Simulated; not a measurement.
# TlI (Pm-3m): notebook

The runs below take TlI through single point, with HSE06 form with a typed share of exact exchange.

All numbers are computed with an electronic-structure code; they aren't measurements. Logs are shortened: lines on timing, memory, paths and dates and some standing lists are left out, and cuts for length are marked.

### 1 The structure

Symmetry: Pm-3m, No. 221, cubic system. The conventional cell has a = 4.198 Å, b = 4.198 Å, c = 4.198 Å, α = 90.00°, β = 90.00°, γ = 90.00°. Tl (site symmetry m-3m) has 8 I at 3.64 Å as nearest neighbours. Around I (site symmetry m-3m) lie 8 Tl at 3.64 Å.

### 2 Single point, HSE06 form with a typed share of exact exchange

File input.yaml:

```yaml
crystal:
  lattice:
    - [4.198, 0.0, 0.0]
    - [0.0, 4.198, 0.0]
    - [0.0, 0.0, 4.198]
  atoms:
    - { symbol: Tl, position: [0.0, 0.0, 0.0] }
    - { symbol: I, position: [0.5, 0.5, 0.5] }
hamiltonian:
  xc: { exchange: pbe, correlation: pbe, exx: { coeff: 0.05, omega: 0.2 } }
  pseudopotentials: { kind: paw }
kpoints:
  mp_grid: { grid: [3, 3, 3] }
scf:
  occupations: { method: fermi_dirac, width: 0.05 }
output:
  forces: true
  stress: true
  eigenvalues: true
  write_density: true
  write_potential: true
  elf: true
  volumetric_format: npy
```

Potentials or basis: built-in PAW.

Command:

```
> dft run input.yaml --threads 2 --pin off --max-ram 5632MiB --backend cpu --events-out ev --progress --plain --runs-dir out
```

The log of the run:

```text
Warning: output.stress: scf.convergence.dr2_threshold = 1e-7 eV (the SCF's general default) is looser than the 2e-10 eV advised for a printed stress (1e-10 eV for each atom of the cell: 2). What an SCF threshold leaves in a stress goes as its square root, and in the free energy as the threshold itself, and one threshold admits the most on a small cell: of the crystals measured, under no hybrid functional and no lock of the moments, on runs that ended without the residual-converged pass, on stresses that held no estimate of that error, the worst erred by over 100 MPa in a component at 1e-7 eV an atom and by under 5 at 1e-10. Set scf.convergence.dr2_threshold to 2e-10 eV or tighter. The threshold is an SCF's pass mark: one that does not reach it within its budget of iterations ends unconverged, or closes short of it on a stop that the run arms, and scf.convergence.dr2_threshold's page says what that costs each kind of run
Warning: output.stress: scf.exx.energy_threshold = 1e-6 eV is looser than the 2e-8 eV advised for a stress under a hybrid functional (1e-8 eV for each atom of the cell: 2). Every SCF of the exchange loop can meet its threshold on dr2 while the loop round them stops early: no threshold on dr2 bounds what that leaves in the stress. Set scf.exx.energy_threshold to 2e-8 eV or tighter. The threshold is the loop's pass mark: a loop that does not reach it within its budget of cycles ends unconverged, and scf.exx.energy_threshold's page has the law
Warning: RAYON_NUM_THREADS=2 ignored (pool sized by the plan → 2); use --threads N
Engine: dft, x86_64-unknown-linux-gnu
Pseudopotentials: kind: paw
Pseudopotential: Tl, paw, valence charge 13, recommended cutoff 420 eV (normal), Tl.paw
Pseudopotential: I, paw, valence charge 17, recommended cutoff 420 eV (normal), I.paw
Functional definition: unnamed
  parameter a_1 = 0.05
  parameter omega_1 = 0.2/angstrom
  exchange = pbe_x + (-a_1)*pbe_x_sr(omega_1) + a_1*exact_x_sr(omega_1)
  correlation = pbe_c
Crystal: 2 atoms, lattice volume = 73.982 Å³
Basis set: ecut = 420 eV, 1419 PW (Γ), exchange–correlation on 60×60×60 points (8 copies of the dense FFT grid, shifted against one another)
Bands: 19, of which v1, the nominal top of the filled ones, is band 15 counted from 1 (14 counted from 0)
Symmetry: 48 space group operations
Space group: Pm-3m (ITA 221), of the structure as read, at distance tolerance 4.2e-5 Å
k-points: 4 of 27
Non-local potential: Tl, projectors of the file, l = 0: 2, l = 1: 2, l = 2: 2, l = 3: 1
Non-local potential: I, projectors of the file, l = 0: 2, l = 1: 2, l = 2: 2, l = 3: 2
PAW form: soft (Blöchl's): semilocal exchange-correlation on the pseudo side does not see the compensation charge
PAW frozen core: Tl, regenerated for the run's functional, and the local potential with it (the file was generated under x = pbe(κ = 0.804, μ = 0.2195149727645171), c = pbe(β = 0.06672455060314922))
PAW frozen core: I, regenerated for the run's functional, and the local potential with it (the file was generated under x = pbe(κ = 0.804, μ = 0.2195149727645171), c = pbe(β = 0.06672455060314922))
PAW one-centre angular grid: Tl, 590 points (default); XC on 64 Gauss nodes
PAW one-centre angular grid: I, 590 points (default); XC on 96 Gauss nodes
Initial density: superposition of atomic densities (neutral atoms: chi_scale 0, normalization atom), corrected by the library's trained network
Initial wavefunctions: pseudopotential atomic-orbital guess
Functional: x = pbe(κ = 0.804, μ = 0.2195149727645171), c = pbe(β = 0.06672455060314922), warm-up for x = pbe(κ = 0.804, μ = 0.2195149727645171) + 0.05 (exact − pbe) at short range (hse, ω = 0.2 Å⁻¹), c = pbe(β = 0.06672455060314922)
SCF iter   1: F=—  HF=-18958.278393 eV  |F-HF|=—  |Δ(HF+E_count)|=         —  Δρ=5.96e-4  dr2=3.11e-4  ethr=1.77e-3  ⟨swp⟩=2.0  Hψ=450  notcnv=0
preconditioner: auto → none  [insulator: Δε(μ)=3.117 eV  Ē_g=12.252 eV  σ=0.050 eV  W_gap=1.00  n_scr=18 (ndim 8)  ℏωp=19.3 eV  f_vac=0.000  D(μ)=0.00/eV (n_scr^D=0)]
SCF iter   2: F=-18958.278629 eV  HF=-18958.278570 eV  |F-HF|=5.88e-5  |Δ(HF+E_count)|=   1.77e-4  Δρ=2.81e-4  dr2=4.12e-5  ethr=1.04e-6  ⟨swp⟩=5.0  Hψ=199  notcnv=0
SCF 1 stopped early in 2 iterations: F = -18958.278629 eV  dr2 = 4.12e-5
Initial density: handed on by an earlier stage of this run
Initial wavefunctions: those handed on with the density
Functional: x = pbe(κ = 0.804, μ = 0.2195149727645171) + 0.05 (exact − pbe) at short range (hse, ω = 0.2 Å⁻¹), c = pbe(β = 0.06672455060314922)
Exchange kernel: α = 0.0500, screened, ω = 0.2000 Å⁻¹, Wigner–Seitz truncation, v(0) = 1061.1281 eV·Å³, q-mesh 3×3×3, nearest image of the exchange supercell L = 12.59 Å, pair-density grid 20×20×20, without the augmentation charges, whose exchange is taken in its separable form by FFT convolution over the k-point mesh (sized by the pseudopotential files, 30×30×30 at the most), smooth part of the exact exchange by density-matrix convolution
Frozen-core exchange: fock
SCF iter   1: F=—  HF=-18959.914454 eV  |F-HF|=—  |Δ(HF+E_count)|=         —  Δρ=9.01e-4  dr2=8.06e-4  ethr=1.37e-6  ⟨swp⟩=5.0  Hψ=317  notcnv=0
preconditioner: auto → none  [insulator: Δε(μ)=3.307 eV  Ē_g=12.591 eV  σ=0.050 eV  W_gap=1.00  n_scr=18 (ndim 8)  ℏωp=19.3 eV  f_vac=0.000  D(μ)=0.00/eV (n_scr^D=0)]
iter 2 solved again at ethr=1.21e-7 eV; its pass at ethr=1.37e-6 eV (dr2=3.62e-5 eV) is discarded
SCF iter   2: F=—  HF=-18959.914260 eV  |F-HF|=—  |Δ(HF+E_count)|=   1.94e-4  Δρ=2.48e-4  dr2=3.76e-5  ethr=1.21e-7  ⟨swp⟩=2.5  Hψ=314  notcnv=0
SCF iter   3: F=—  HF=-18959.914328 eV  |F-HF|=—  |Δ(HF+E_count)|=   6.77e-5  Δρ=9.69e-5  dr2=6.52e-6  ethr=1.20e-7  ⟨swp⟩=3.2  Hψ=145  notcnv=0
SCF iter   4: F=—  HF=-18959.914331 eV  |F-HF|=—  |Δ(HF+E_count)|=   3.47e-6  Δρ=3.67e-5  dr2=6.57e-7  ethr=2.16e-8  ⟨swp⟩=3.0  Hψ=145  notcnv=0
SCF iter   5: F=-18959.914332 eV  HF=-18959.914332 eV  |F-HF|=8.43e-8  |Δ(HF+E_count)|=   9.73e-7  Δρ=4.87e-6  dr2=4.92e-8  ethr=2.06e-9  ⟨swp⟩=3.5  Hψ=181  notcnv=0
SCF 2 converged in 5 iterations: F = -18959.914332 eV  dr2 = 4.92e-8
hybrid outer 1: dexx = +4.602e-5 eV, tail = 5.54e-8 eV
Exchange kernel: α = 0.0500, screened, ω = 0.2000 Å⁻¹, Wigner–Seitz truncation, v(0) = 1061.1281 eV·Å³, q-mesh 3×3×3, nearest image of the exchange supercell L = 12.59 Å, pair-density grid 20×20×20, without the augmentation charges, whose exchange is taken in its separable form by FFT convolution over the k-point mesh (sized by the pseudopotential files, 30×30×30 at the most), smooth part of the exact exchange by density-matrix convolution
Frozen-core exchange: fock
SCF iter   1: F=—  HF=-18959.914331 eV  |F-HF|=—  |Δ(HF+E_count)|=         —  Δρ=5.74e-6  dr2=1.68e-8  ethr=9.24e-10  ⟨swp⟩=6.8  Hψ=214  notcnv=0
preconditioner: auto → none  [insulator: Δε(μ)=3.292 eV  Ē_g=12.581 eV  σ=0.050 eV  W_gap=1.00  n_scr=18 (ndim 8)  ℏωp=19.3 eV  f_vac=0.000  D(μ)=0.00/eV (n_scr^D=0)]
SCF iter   2: F=-18959.914331 eV  HF=-18959.914331 eV  |F-HF|=5.57e-10  |Δ(HF+E_count)|=   4.01e-9  Δρ=1.53e-6  dr2=9.98e-10  ethr=5.61e-11  ⟨swp⟩=3.2  Hψ=167  notcnv=0
SCF 3 converged in 2 iterations: F = -18959.914331 eV  dr2 = 9.98e-10
  Residual-converged pass: ⟨swp⟩=3.2  Hψ=171  notcnv=0  max |occ|·‖R‖ = 2.2e-6 eV (tolerance 2.4e-6 eV)  dr2=1.01e-9  dr2_onsite=6.87e-10  max |Δocc| = 1.4e-23
hybrid outer 2: dexx = +2.177e-10 eV, tail = 3.39e-9 eV, Δε = 2.22e-4 eV (about 5.45e-5 eV left of the loop's levels)
hybrid SCF converged: 2 outer / 7 inner (+2 warm-up), last move |dexx| = 2.18e-10 eV, tail = 3.39e-9 eV
Stability not checked: this state was not tested for a lower state beside it, because the functional holds exact exchange (a hybrid, or Hartree-Fock), whose exchange loop this test does not read (fock_operator; see scf.lower_state_search)
Free energy (F): -18959.914331 eV
Frozen-core exchange: fock
Harris-Foulkes:  -18959.914331 eV  (|F-HF|=5.57e-10)
Internal energy: -18959.914331 eV  (E = F + TS)
E sigma→0 (E₀):  -18959.914331 eV
Fermi energy:    7.402146 eV
--- Per-component energies (eV) ---
  E_band       = -403.378524
  E_kinetic    = 520.630763
  E_local      = -2880.893716  (includes V_loc(G=0)·N_el)
  E_nonlocal   = 226.723618
  E_hartree    = 1349.420834
  E_xc         = -344.663901
  E_vxc        = -259.866862  (∫ρ·V_xc dr)
  E_exx        = -15.665326  (= α·E_x^exact, valence–valence)
  E_paw        = -14978.893386  (= ΣΔE_a)
  E_vpaw       = -677.483398  (= ΣTr[D̂ρ^β])
  E_aug_tail   = 0.000030  (compensation charges beyond the density's cutoff)
  E_ewald      = -2836.603149
  E_core_change = 0.029904  (= ΣΔE_core)
  E_smearing   = -0.000000  (= −TS)
  E_closure    = 0.000000  (closes the sum)
  Σ components = -18959.914331   (vs F -18959.914331, Δ=0.00e0)
--- Forces (eV/Å), atoms counted from 1 ---
  atom   1  Tl     0.00000000    -0.00000000    -0.00000000
  atom   2  I      0.00000000    -0.00000000     0.00000000
  max |Σ_I F_I| component: 2.21e-29 eV/Å
--- Stress (GPa, compression-positive) ---
        1.134267      -0.000000      -0.000000
       -0.000000       1.134267       0.000000
       -0.000000       0.000000       1.134267
  P = ⅓ Tr σ = 1.1343 GPa (11.343 kbar)
--- Band table (eV) ---
  k-point 0: bands = ["-38.0496", "-38.0496", "-38.0493", "-38.0493", "-38.0493", "-5.8601", "-4.4608", "-4.4608", "-4.3550", "-4.3550", "-4.3550", "1.6342", "5.1059", "5.1059", "5.1059", "12.0760", "12.0760", "12.8169", "12.8169"]
  k-point 1: bands = ["-38.0496", "-38.0494", "-38.0494", "-38.0493", "-38.0491", "-5.5936", "-4.4562", "-4.3978", "-4.3844", "-4.3844", "-4.3526", "0.7411", "5.5479", "5.5479", "5.6277", "9.1714", "11.4481", "11.4481", "12.6770"]
  k-point 2: bands = ["-38.0495", "-38.0494", "-38.0494", "-38.0493", "-38.0489", "-5.4861", "-4.4246", "-4.3789", "-4.3756", "-4.3556", "-4.2814", "1.1809", "3.6312", "5.0277", "5.7632", "9.7612", "11.3044", "11.7966", "13.9839"]
  k-point 3: bands = ["-38.0495", "-38.0495", "-38.0495", "-38.0489", "-38.0489", "-5.3113", "-4.4159", "-4.4159", "-4.3524", "-4.3524", "-4.2826", "1.7563", "4.2839", "4.2839", "4.6763", "9.0550", "9.0550", "10.5805", "15.6535"]
```

It took 15 s on 2 threads of Intel Xeon at 2.70GHz, shared host; peak memory 0.66 GiB.

Results:

* Free energy: -18959.9143 eV
* Pressure: 1.1 GPa
* Band gap on the k mesh: 3.29 eV, indirect (least direct gap 3.54 eV)

Caveat: the k mesh is coarse (spacing up to 0.50 Å⁻¹), so the values aren't converged, least of all with exact exchange; odd divisions of the mesh miss points on the zone boundary, where band edges often lie, so the gap on the mesh can be too wide; spin-orbit coupling is left out, which as a rule narrows the gap of such compounds by several tenths of an eV; the PAW data sets come from PBE, with cores solved anew for the run's functional, which leaves a small shift of forces and pressure; the thresholds are loose for stress.

### 3 Single point, HSE06 form with a typed share of exact exchange

Edit input.yaml of step 2 so:

```diff
@@ -9,3 +9,3 @@
 hamiltonian:
-  xc: { exchange: pbe, correlation: pbe, exx: { coeff: 0.05, omega: 0.2 } }
+  xc: { exchange: pbe, correlation: pbe, exx: { coeff: 0.1, omega: 0.2 } }
   pseudopotentials: { kind: paw }
@@ -19,5 +19 @@
   eigenvalues: true
-  write_density: true
-  write_potential: true
-  elf: true
-  volumetric_format: npy
```

Potentials or basis: built-in PAW.

Command:

```
> dft run input.yaml --threads 2 --pin off --max-ram 5632MiB --backend cpu --events-out ev --progress --plain --runs-dir out
```

Run time: 15 s. Hardware: 2 threads of Intel Xeon at 2.70GHz, shared host; peak memory 0.66 GiB.

It converged, with:

- Free energy: -18961.5555 eV
- Pressure: 1.1 GPa
- Band gap on the k mesh: 3.46 eV, indirect (least direct gap 3.68 eV)

Levels at points of the mesh, in eV from the valence-band top:
| k point | band 11 | band 12 | band 13 | band 14 | band 15 | band 16 | band 17 | band 18 | band 19 |
| --- | --- | --- | --- | --- | --- | --- | --- | --- | --- |
| (0.00, 0.00, 0.00) | -10.37 | -4.13 | -0.67 | -0.67 | -0.67 | 6.49 | 6.49 | 7.29 | 7.29 |

Caveat: the k mesh is coarse (spacing up to 0.50 Å⁻¹), so the values aren't converged, least of all with exact exchange; odd divisions of the mesh miss points on the zone boundary, where band edges often lie, so the gap on the mesh can be too wide; spin-orbit coupling is left out, which as a rule narrows the gap of such compounds by several tenths of an eV; the PAW data sets come from PBE, with cores solved anew for the run's functional, which leaves a small shift of forces and pressure; the thresholds are loose for stress. A k mesh can miss the band edges.

### 4 Single point, HSE06 form with a typed share of exact exchange

Edit input.yaml of step 3 so:

```diff
@@ -9,3 +9,3 @@
 hamiltonian:
-  xc: { exchange: pbe, correlation: pbe, exx: { coeff: 0.1, omega: 0.2 } }
+  xc: { exchange: pbe, correlation: pbe, exx: { coeff: 0.15, omega: 0.2 } }
   pseudopotentials: { kind: paw }
@@ -19 +19,5 @@
   eigenvalues: true
+  write_density: true
+  write_potential: true
+  elf: true
+  volumetric_format: npy
```

Command:

```
> dft run input.yaml --threads 2 --pin off --max-ram 5632MiB --backend cpu --events-out ev --progress --plain --runs-dir out
```

Run time: 15 s. Hardware: 2 threads of Intel Xeon at 2.70GHz, shared host; peak memory 0.66 GiB.

The run converged. Its results:

| Quantity | Value |
| --- | --- |
| Free energy | -18963.2019 eV |
| Pressure | 1.0 GPa |
| Band gap on the k mesh | 3.63 eV, indirect (least direct gap 3.82 eV) |

Levels at points of the mesh, in eV from the valence-band top:
```
           k point  band 12  band 13  band 14  band 15  band 16  band 17  band 18  band 19
(0.00, 0.00, 0.00)    -4.13    -0.68    -0.68    -0.68     6.68     6.68     7.52     7.52
```

Caveat: the k mesh is coarse (spacing up to 0.50 Å⁻¹), so the values aren't converged, least of all with exact exchange; odd divisions of the mesh miss points on the zone boundary, where band edges often lie, so the gap on the mesh can be too wide; spin-orbit coupling is left out, which as a rule narrows the gap of such compounds by several tenths of an eV; the PAW data sets come from PBE, with cores solved anew for the run's functional, which leaves a small shift of forces and pressure; the thresholds are loose for stress. A k mesh can miss the band edges.

(Part 1 of 2 ends here.)
